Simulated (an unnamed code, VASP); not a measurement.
# FeSi2: VASP beside the unnamed code

```
CELL_PARAMETERS angstrom
2.70284 0.00000 0.00000
0.00000 2.70284 0.00000
0.00000 0.00000 28.07708
ATOMIC_POSITIONS crystal
Si 0.50000 0.50000 0.26712
Si 0.50000 0.50000 0.36683
Si 0.50000 0.50000 0.45014
Si 0.50000 0.50000 0.54986
Si 0.50000 0.50000 0.63317
Si 0.50000 0.50000 0.73288
Fe 0.00000 0.00000 0.31698
Fe 0.00000 0.00000 0.50000
Fe 0.00000 0.00000 0.68302
```

Alike in both runs: task single point; functional PBE; k mesh 13 × 13 × 1; occupations gaussian, width 0.1 eV; no spin polarisation.

|  | VASP | unnamed code |
| --- | --- | --- |
| version | VASP 6.6.1 | unnamed code |
| potentials or method | VASP PAW PBE potentials, release 64 (Si, Fe) | scalar-relativistic, plane waves, PAW |
| plane-wave cutoff (eV) | 520 | 420 |
| valence electrons in the cell | 48 | 72 |

```csv
,VASP,unnamed code,unnamed code less VASP
gap on the k mesh at the Fermi level (eV),none,none,-
rms of the force components (eV/Å),0.533,0.537,+0.0038
```

A gap of «none» marks a metal or a gap that the smearing closes. The two sets of potentials don't hold the same shells in valence.

Spin polarisation is off, so any magnetic state and its effect on volume and gap are missing.
